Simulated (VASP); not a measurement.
A run of VASP 6.6.1:

POSCAR

```
AgI
1.0
    0.0000000000      3.2365000000      3.2365000000
    3.2365000000      0.0000000000      3.2365000000
    3.2365000000      3.2365000000      0.0000000000
I Ag
1 1
Direct
    0.7500000000      0.7500000000      0.7500000000
    0.0000000000      0.0000000000      0.0000000000
```

File INCAR.step1:

```
PREC = Accurate
ENCUT = 520
EDIFF = 1E-5
ISMEAR = -1
SIGMA = 0.05
LREAL = F
LASPH = T
NELM = 80
ALGO = Normal
ISIF = 2
LWAVE = T
LCHARG = F
GGA = PE
```

File INCAR.step2:

```
PREC = Accurate
ENCUT = 520
EDIFF = 1E-7
ISMEAR = -1
SIGMA = 0.05
LREAL = F
LASPH = T
NELM = 80
ALGO = Normal
ISIF = 2
LWAVE = F
LCHARG = F
GGA = PE
LHFCALC = T
HFSCREEN = 0.2
AEXX = 0.2
PRECFOCK = Fast
ISTART = 1
```

File KPOINTS:

```
regular mesh
0
Gamma
  4 4 4
```

Potentials or basis: VASP PAW PBE potentials, release 64 (I, Ag).

The run is started by

```console
$ cat potpaw_PBE.64/I/POTCAR potpaw_PBE.64/Ag/POTCAR > POTCAR
$ cp INCAR.step1 INCAR
$ mpirun -np 1 vasp_std > vasp.out
$ cp INCAR.step2 INCAR
$ mpirun -np 1 vasp_std > vasp.out
```

Hardware: 1 thread of Intel(R) Xeon(R) Platinum 8488C (Sapphire Rapids) (shared host).

Question: Estimate the wall time of this run.

Answer: Run time: 6.8 min on 1 thread of Intel(R) Xeon(R) Platinum 8488C (Sapphire Rapids) (shared host), peak memory 0.31 GiB. Counts: scf iterations 13, k points 8.
